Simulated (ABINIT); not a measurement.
Input of an ABINIT 10.8.3 (patched build) run:

Contents of run.abi:

```
pp_dirpath "./"
pseudos "Mo.LDA_PW-JTH.xml, N.LDA_PW-JTH.xml"

acell 9.9617008428 9.9617008428 9.9617008428
rprim
     0.2733149574     0.1577984642     0.9488933443
    -0.2733149574     0.1577984642     0.9488933443
     0.0000000000    -0.3155969284     0.9488933443
ntypat 2
znucl 42 7
natom 3
typat 1 1 2
xred
     0.7571085200     0.7571085200     0.7571085200
     0.2428914800     0.2428914800     0.2428914800
     0.0000000000     0.0000000000     0.0000000000
chkprim 0
chksymtnons 0
tolsym 1.0e-6

ecut 26.0
pawecutdg 48.0

kptopt 1
ngkpt 8 8 8
nshiftk 1
shiftk 0.0 0.0 0.0

ixc 7

nband 21
occopt 3
tsmear 0.05 eV

nstep 100
tolvrs 1.0e-9

iomode 3
prtwf 0
prtden 0
prteig 0
prtebands 0

ionmov 22
ntime 60
tolmxf 5.0e-5
optcell 2
dilatmx 1.08
ecutsm 0.5
```

Potentials or basis: JTH PAW LDA v2.0.

Command:

```console
$ abinit run.abi > log 2>&1
```

(1) What does it give for the band gap on the k mesh?

(2) Predict the relaxed volume.

(3) Predict the space group after relaxing (to 0.05 Å).

## Answers

(1) none (metal or under the smearing width).

(2) 11.56 Å³/atom.

(3) R-3m (No. 166).

The LDA cell relaxation behind this (3 atoms in its input) needed 21 min on one thread of Arm Neoverse V2. The host was shared, so the time is rough.
